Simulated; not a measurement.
# SiC (P6_3mc), symmetry broken, then relaxed

All numbers below come from an electronic-structure code, DFT r2SCAN, scalar-relativistic, plane waves, PAW. The runs took a 500 eV cutoff, a Γ-centred 12×12×4 mesh and Gaussian smearing (0.05 eV). No spin polarisation. Energies are free energies at this smearing, counted from the undisturbed cell; pressure is positive in compression.

Zero of the scan (relaxed at this level):

```
Si C
1.0
     3.07520    0.00000    0.00000
    -1.53760    2.66320    0.00000
     0.00000    0.00000    5.04817
Si C
2 2
Cartesian
  0.0000 1.7755 0.0232
  1.5376 0.8877 2.5473
  0.0000 1.7755 1.9203
  1.5376 0.8877 4.4444
```

The atoms are displaced (Å, in the unstrained cell):

| atom | ux | uy | uz |
| --- | --- | --- | --- |
| Si1 | 0.001 | 0.008 | -0.009 |
| Si2 | 0.002 | -0.016 | -0.003 |
| C3 | 0.008 | -0.001 | 0.005 |
| C4 | -0.011 | 0.009 | 0.006 |

The cell is strained by (-0.0360, 0.0083, 0.0277, 0.0608, -0.0769, 0.0045) (xx, yy, zz, yz, xz, xy; engineering shear). The atoms are then relaxed in that fixed cell.

Task: How much of the energy do the atoms recover?

Result: The disturbance cost 93.1 meV/atom, and 81.7 meV/atom remain in the strained cell. The final space group reads P1 (tolerance 0.05 Å).

Final structure:

```xyz
4
Lattice="2.9646 0.0069 -0.1183 -1.4763 2.6818 0.1400 -0.1941 0.1533 5.1879" Properties=species:S:1:pos:R:3 pbc="T T T"
Si    0.0177    1.7844    0.0876
Si    1.3960    0.9655    2.5956
C    -0.0927    1.8772    2.0166
C     1.3121    1.0217    4.5264
```

The relaxation, step by step (energy from the first step):

| step | ΔE (meV/atom) | largest force component (eV/Å) | pressure (GPa) |
| --- | --- | --- | --- |
| 1 | 0.0 | 0.986 | n/a |
| 2 | -7.4 | 0.550 | n/a |
| 3 | -11.4 | 0.017 | n/a |
| 4 | -11.4 | 0.017 | n/a |
| 5 | -11.4 | 0.004 | n/a |

Frames along the relaxation (Å, eV/Å):

```xyz
4
Lattice="2.965 0.007 -0.118 -1.476 2.682 0.140 -0.194 0.153 5.188" Properties=species:S:1:pos:R:3:forces:R:3 pbc="T T T" step=1
Si    0.004    1.799    0.069    0.220    0.022    0.566
Si    1.388    0.960    2.582    0.876   -0.451    0.507
C    -0.062    1.848    2.032   -0.986    0.644   -0.577
C     1.303    1.043    4.542   -0.109   -0.215   -0.496
4
Lattice="2.965 0.007 -0.118 -1.476 2.682 0.140 -0.194 0.153 5.188" Properties=species:S:1:pos:R:3:forces:R:3 pbc="T T T" step=2
Si    0.015    1.783    0.077    0.087    0.088    0.328
Si    1.386    0.972    2.586    0.539   -0.331    0.364
C    -0.079    1.869    2.026   -0.550    0.333   -0.338
C     1.311    1.025    4.538   -0.076   -0.090   -0.354
4
Lattice="2.965 0.007 -0.118 -1.476 2.682 0.140 -0.194 0.153 5.188" Properties=species:S:1:pos:R:3:forces:R:3 pbc="T T T" step=3
Si    0.017    1.785    0.087    0.006   -0.011    0.016
Si    1.396    0.965    2.596   -0.008    0.005   -0.009
C    -0.093    1.877    2.017    0.005   -0.003   -0.017
C     1.312    1.022    4.526   -0.003    0.009    0.009
4
Lattice="2.965 0.007 -0.118 -1.476 2.682 0.140 -0.194 0.153 5.188" Properties=species:S:1:pos:R:3:forces:R:3 pbc="T T T" step=4
Si    0.017    1.785    0.087    0.006   -0.011    0.017
Si    1.396    0.965    2.596   -0.008    0.005   -0.009
C    -0.093    1.877    2.017    0.005   -0.003   -0.016
C     1.312    1.022    4.526   -0.003    0.009    0.008
4
Lattice="2.965 0.007 -0.118 -1.476 2.682 0.140 -0.194 0.153 5.188" Properties=species:S:1:pos:R:3:forces:R:3 pbc="T T T" step=5
Si    0.018    1.784    0.088    0.000    0.000   -0.004
Si    1.396    0.965    2.596    0.000    0.000    0.004
C    -0.093    1.877    2.017    0.000    0.000    0.000
C     1.312    1.022    4.526    0.000    0.000    0.000
```

Wall time of the runs with 4 atoms in the input, where recorded: r2SCAN single point (2 runs), 19 to 86 s each; r2SCAN relaxation, 5.5 min. They ran on one thread of Intel Xeon at 2.5 GHz (Skylake/Cascade Lake). Launch command: `dft run input.yaml --threads 1 --pin off --max-ram 2560MiB --backend cpu --events-out ev --progress --plain --runs-dir out`. The times give a sense of scale, and aren't a controlled comparison. The hosts were shared with other jobs. The program was a development build.
